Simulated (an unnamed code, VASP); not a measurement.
**H4CN2O: VASP beside the unnamed code**

File INCAR:

```
ALGO     = Normal         # electronic algorithm
EDIFF    = 1E-8           # SCF threshold, eV
ENCUT    = 520            # plane-wave cutoff, eV
GGA      = PE             # functional
ISIF     = 2              # what is computed and relaxed
ISMEAR   = -1             # smearing method
LASPH    = True           # aspherical terms in the spheres
LCHARG   = False          # write CHGCAR
LEFG     = True         
LREAL    = Auto         
LWAVE    = False          # write WAVECAR
NBANDS   = 38             # bands
NELM     = 80             # most SCF steps
PREC     = Accurate       # precision mode
SIGMA    = 0.02           # smearing width, eV
```

The input KPOINTS:

```
k-points
0
Gamma
  5 5 5
```

File POSCAR:

```
H4CN2O
1.0
    5.5780000000      0.0000000000      0.0000000000
    0.0000000000      5.5780000000      0.0000000000
    0.0000000000      0.0000000000      4.6860000000
H C N O
8 2 4 2
Direct
    0.2561000000      0.7561000000      0.2841000000
    0.7561000000      0.7439000000      0.7159000000
    0.7439000000      0.2439000000      0.2841000000
    0.2439000000      0.2561000000      0.7159000000
    0.1435000000      0.6435000000      0.9651000000
    0.6435000000      0.8565000000      0.0349000000
    0.8565000000      0.3565000000      0.9651000000
    0.3565000000      0.1435000000      0.0349000000
    0.0000000000      0.5000000000      0.3282500000
    0.5000000000      0.0000000000      0.6717500000
    0.1446700000      0.6446700000      0.1789400000
    0.6446700000      0.8553300000      0.8210600000
    0.8553300000      0.3553300000      0.1789400000
    0.3553300000      0.1446700000      0.8210600000
    0.0000000000      0.5000000000      0.5960800000
    0.5000000000      0.0000000000      0.4039200000
```

Input for the unnamed code:

```yaml
crystal:
  lattice:
    - [5.578, 0.0, 0.0]
    - [0.0, 5.578, 0.0]
    - [0.0, 0.0, 4.686]
  atoms:
    - { symbol: H, position: [0.2561, 0.7561, 0.2841] }
    - { symbol: H, position: [0.7561, 0.7439, 0.7159] }
    - { symbol: H, position: [0.7439, 0.2439, 0.2841] }
    - { symbol: H, position: [0.2439, 0.2561, 0.7159] }
    - { symbol: H, position: [0.1435, 0.6435, 0.9651] }
    - { symbol: H, position: [0.6435, 0.8565, 0.0349] }
    - { symbol: H, position: [0.8565, 0.3565, 0.9651] }
    - { symbol: H, position: [0.3565, 0.1435, 0.0349] }
    - { symbol: C, position: [0.0, 0.5, 0.32825] }
    - { symbol: C, position: [0.5, 0.0, 0.67175] }
    - { symbol: "N", position: [0.14467, 0.64467, 0.17894] }
    - { symbol: "N", position: [0.64467, 0.85533, 0.82106] }
    - { symbol: "N", position: [0.85533, 0.35533, 0.17894] }
    - { symbol: "N", position: [0.35533, 0.14467, 0.82106] }
    - { symbol: O, position: [0.0, 0.5, 0.59608] }
    - { symbol: O, position: [0.5, 0.0, 0.40392] }
kpoints:
  mp_grid: { grid: [5, 5, 5] }
scf:
  occupations: { method: fermi_dirac, width: 0.02 }
hamiltonian:
  xc: pbe
  pseudopotentials: { kind: paw }
output:
  forces: true
  stress: true
  populations: true
  efg:
    quadrupole_moments_barn: { H: 0.00285783, "N": 0.02044, O: -0.02558 }
    contact_densities: true
  write_density: true
  write_potential: true
  elf: true
  volumetric_format: npy
```

Alike in both runs: task electric field gradients; functional PBE; k mesh 5 × 5 × 5; occupations fermi-dirac, width 0.02 eV; no spin polarisation.

|  | VASP | unnamed code |
| --- | --- | --- |
| version | VASP 6.6.1 | unnamed code |
| potentials or method | VASP PAW PBE potentials, release 64 (H, C, N, O) | plane-wave PAW, scalar-relativistic |
| plane-wave cutoff (eV) | 520 | 420 |
| valence electrons in the cell | 48 | 48 |

|  | VASP | unnamed code | unnamed code less VASP |
| --- | --- | --- | --- |
| gap on the k mesh at the Fermi level (eV) | 5.18 | 5.17 | -0.007 |
| pressure (GPa) | 5.2 | 5.1 | -0.08 |
| largest component of the traceless stress (GPa) | 3.69 | 3.10 | -0.587 |
| rms of the force components (eV/Å) | 0.407 | 0.347 | -0.0596 |
| Vzz of the field gradient on the site that differs most (V/Å²) | 34.7 | 24.7 | -10.07 |

Atom by atom the forces differ by 0.098 eV/Å (rms over components).

Caveats: the standard files for N, O and F lose accuracy on very short bonds; an odd mesh through Γ misses points on the zone boundary, where band edges often lie; forces of over 1 eV/Å show positions far from the minimum, so gaps and moduli don't describe the material at rest.

How long it took:

|  | VASP | unnamed code |
| --- | --- | --- |
| wall time | not given | 18 s |
| run on | 1 core | 1 thread |
| processor | AMD EPYC 9R45 (Zen 5) | not recorded |
| launch command | `mpirun -np 1 vasp_std > vasp.out` | `dft run input.yaml --threads 1 --pin off --max-ram 2560MiB --backend cpu --events-out ev --progress --plain --runs-dir out` |

Each run was timed once on a host shared with other jobs, which can slow it. A time includes anything else that the run computed. The unnamed code was a development build.
